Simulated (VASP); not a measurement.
Runs of VASP 6.6.1 on Te2Pd. The structure is trigonal, space group P-3m1 (No. 164). Conventional cell: a = 4.036 Å, b = 4.036 Å, c = 5.126 Å, α = 90.00°, β = 90.00°, γ = 120.00°. Around Te (site symmetry 3m) lie 3 Pd at 2.66 Å. Around Pd (site symmetry -3m) lie 6 Te at 2.66 Å. 

| k mesh | cutoff (eV) | mesh quality | gap on the mesh (eV) | pressure (GPa) | largest force (eV/Å) |
| --- | --- | --- | --- | --- | --- |
| 9 × 9 × 6 | 450 | not flagged | none | -1.1 | 0.76 |
| 9 × 9 × 6 | 700 | not flagged | none | -1.1 | 0.76 |
| 9 × 9 × 6 | 250 | not flagged | none | - | 0.77 |
| 12 × 12 × 10 | 520 | not flagged | none | -1.0 | 0.75 |
| 9 × 9 × 6 | 400 | not flagged | none | (a) | 0.76 |
| 9 × 9 × 8 | 520 | not flagged | none | -1.1 | 0.75 |
| 3 × 3 × 2 | 520 | coarse | none | 0.2 | (b) |
| 9 × 9 × 6 | 300 | not flagged | none | -1.1 | 0.76 |

Alike in all rows: task single point; level PBEsol+D3(BJ); potentials or basis VASP PAW PBE potentials, release 64 (Te, Pd); no spin polarisation; cell as given; smearing gaussian 0.1 eV.

Task: Estimate the missing entries.

Result: (a) -1.2; (b) 0.66.

Caveats: some runs use coarse meshes; the PAW data sets were made with another functional, which shifts forces and pressure a little; the cell's inner coordinates are idealised or old, which leaves forces on the atoms; pairwise dispersion overbinds metals, which lowers pressure and volume; the cutoff is under 1.25 times the usual one of these potentials, so pressure, stress and relaxed cells hold a basis-set (Pulay) error (some runs).

A k mesh can miss the band edges, and the runs leave out spin-orbit coupling on Pd, Te.

A gap of «none» marks a metal or a gap under the smearing width.

Time and hardware: 8 timed runs behind this (PBEsol+D3(BJ) single point; inputs of 3 atoms) needed 9 s to 1.8 min of wall time each (median 32 s), on one MPI rank of Intel Xeon Platinum 8488C (Sapphire Rapids). Launch command: `mpirun -np 1 vasp_std > vasp.out`. The hosts were shared with other jobs.
